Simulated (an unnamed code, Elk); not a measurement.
# Band structure of TiS2

```
Ti S
1.0
     3.41200    0.00000    0.00000
    -1.70600    2.95488    0.00000
     0.00000    0.00000    5.69500
Ti S
1 2
Direct
  0.00000 0.00000 0.00000
  0.33333 0.66667 0.25000
  0.66667 0.33333 0.75000
```

Atoms are numbered in the order listed.

The cell is COD entry 1537865, as deposited and not checked against the literature; nothing was relaxed. It is an old determination, and later ones may differ.

Method: DFT, PBE, all-electron APW+lo, Dirac cores, scalar-relativistic bands in Elk 11.2.3 with local patches.

The runs use a Γ-centred 11×11×6 k mesh, Fermi–Dirac smearing of 0.0272 eV, R·Kmax = 8 on the mean sphere radius, lmax = 10, no spin polarisation; local orbitals for empty d or f shells were added to the species files; the unnamed code's LAPW agrees with Elk's plain run of this crystal in finding no gap (where the two part, Elk's levels and gaps are left out).

Points in fractions of the reciprocal vectors of this cell: Γ (0, 0, 0), M (0.5, 0, 0), K (0.333, 0.333, 0), A (0, 0, 0.5), L (0.5, 0, 0.5), H (0.333, 0.333, 0.5). The path joins them by straight lines in the order Γ–M–K–Γ–A–L–H–A–L; legs that retrace an earlier one aren't tabulated. Energies are in eV from the Fermi level.

(1) Metal or insulator at this level of theory?

(2) Tabulate bands 8 to 15, counted from the lowest band of the run, along the path.

Results:

(1) No gap opens: metallic or semimetallic.

(2) 
```csv
k (1/Å),point,band 8,band 9,band 10,band 11,band 12,band 13,band 14,band 15
0.00,Γ,-2.77,-2.77,-0.03,0.07,0.07,0.49,0.49,0.90
0.14,,-2.87,-2.75,-0.43,-0.23,-0.02,0.63,0.77,1.01
0.28,,-3.12,-2.70,-1.30,-0.65,-0.11,0.61,1.11,1.23
0.43,,-3.42,-2.64,-2.25,-1.02,-0.42,0.52,1.35,1.45
0.57,,-3.74,-3.09,-2.59,-1.30,-0.93,0.42,1.46,1.65
0.71,,-3.88,-3.54,-2.58,-1.51,-1.47,0.33,1.50,1.81
0.85,,-3.69,-3.43,-2.60,-2.06,-1.55,0.26,1.51,1.90
0.99,,-3.71,-3.02,-2.62,-2.52,-1.58,0.22,1.52,1.92
1.06,M,-3.71,-2.90,-2.64,-2.63,-1.59,0.21,1.52,1.92
1.13,,-3.72,-2.89,-2.73,-2.53,-1.68,0.28,1.52,1.91
1.27,,-3.79,-2.86,-2.85,-2.35,-2.23,0.64,1.53,1.87
1.40,,-3.91,-3.09,-2.85,-2.63,-2.25,0.97,1.59,1.82
1.54,,-4.02,-3.69,-2.76,-2.61,-2.28,1.13,1.69,1.80
1.68,K,-4.09,-4.09,-2.63,-2.63,-2.34,1.15,1.78,1.78
1.81,,-4.08,-3.75,-2.80,-2.63,-2.20,1.14,1.70,1.79
1.95,,-4.02,-3.34,-3.11,-2.64,-1.91,1.05,1.68,1.76
2.09,,-3.93,-3.55,-2.97,-2.51,-1.54,0.88,1.70,1.75
2.22,,-3.79,-3.60,-2.71,-2.20,-1.13,0.75,1.59,1.77
2.36,,-3.60,-2.98,-2.52,-1.77,-0.70,0.69,1.45,1.66
2.50,,-3.36,-2.70,-1.97,-1.26,-0.33,0.69,1.26,1.47
2.63,,-3.09,-2.72,-1.16,-0.73,-0.09,0.70,1.02,1.24
2.77,,-2.86,-2.75,-0.39,-0.23,-0.02,0.66,0.72,1.00
2.90,Γ,-2.77,-2.77,-0.03,0.07,0.07,0.49,0.49,0.90
3.03,,-2.77,-2.77,-0.35,0.05,0.05,0.49,0.49,1.07
3.15,,-2.75,-2.75,-1.00,-0.01,-0.01,0.48,0.48,1.28
3.27,,-2.74,-2.74,-1.72,-0.07,-0.07,0.48,0.48,1.42
3.40,,-2.73,-2.73,-2.33,-0.10,-0.10,0.47,0.47,1.48
3.46,A,-2.73,-2.73,-2.44,-0.11,-0.11,0.47,0.47,1.49
3.53,,-2.88,-2.72,-2.29,-0.26,-0.19,0.53,0.55,1.53
3.67,,-3.35,-2.69,-1.85,-0.97,-0.55,0.64,0.92,1.74
3.81,,-3.56,-2.65,-1.84,-1.49,-0.91,0.60,1.26,1.94
3.95,,-3.51,-2.62,-2.53,-1.35,-1.16,0.47,1.48,1.96
4.09,,-3.90,-2.68,-2.65,-1.38,-1.28,0.30,1.57,1.90
4.24,,-4.31,-2.72,-2.64,-1.42,-1.29,0.14,1.56,1.88
4.38,,-4.45,-2.78,-2.74,-1.33,-1.27,0.01,1.53,1.88
4.52,L,-4.47,-2.81,-2.80,-1.26,-1.25,-0.05,1.51,1.89
4.66,,-4.46,-2.84,-2.80,-1.56,-1.34,0.16,1.53,1.85
4.79,,-4.42,-2.92,-2.87,-2.07,-1.57,0.51,1.57,1.75
4.93,,-4.38,-3.25,-2.99,-2.27,-1.88,0.85,1.57,1.60
5.07,,-4.37,-3.73,-3.02,-2.23,-2.14,1.12,1.46,1.50
5.13,H,-4.38,-3.82,-3.02,-2.20,-2.20,1.17,1.46,1.46
5.20,,-4.40,-3.73,-3.02,-2.20,-2.17,1.14,1.42,1.53
5.34,,-4.46,-3.33,-2.95,-2.18,-2.05,1.05,1.33,1.66
5.47,,-4.47,-2.91,-2.77,-2.30,-1.79,1.01,1.26,1.72
5.61,,-4.17,-2.58,-2.51,-2.47,-1.51,0.96,1.21,1.82
5.75,,-3.75,-2.73,-2.35,-2.06,-1.32,0.90,1.21,1.98
5.88,,-3.48,-2.76,-2.12,-1.59,-1.31,0.85,1.22,2.05
6.02,,-3.57,-2.68,-1.61,-1.51,-1.08,0.80,1.10,1.95
6.16,,-3.32,-2.70,-1.87,-0.89,-0.59,0.72,0.83,1.73
6.29,,-2.87,-2.72,-2.30,-0.24,-0.19,0.54,0.54,1.52
6.36,A,-2.73,-2.73,-2.44,-0.11,-0.11,0.47,0.47,1.49
```

Wall times with 3 atoms in the input: unnamed code, 45 s on one thread (processor not recorded). The times give a sense of scale. Some hosts were shared, so the times are rough. The unnamed code was a development build.
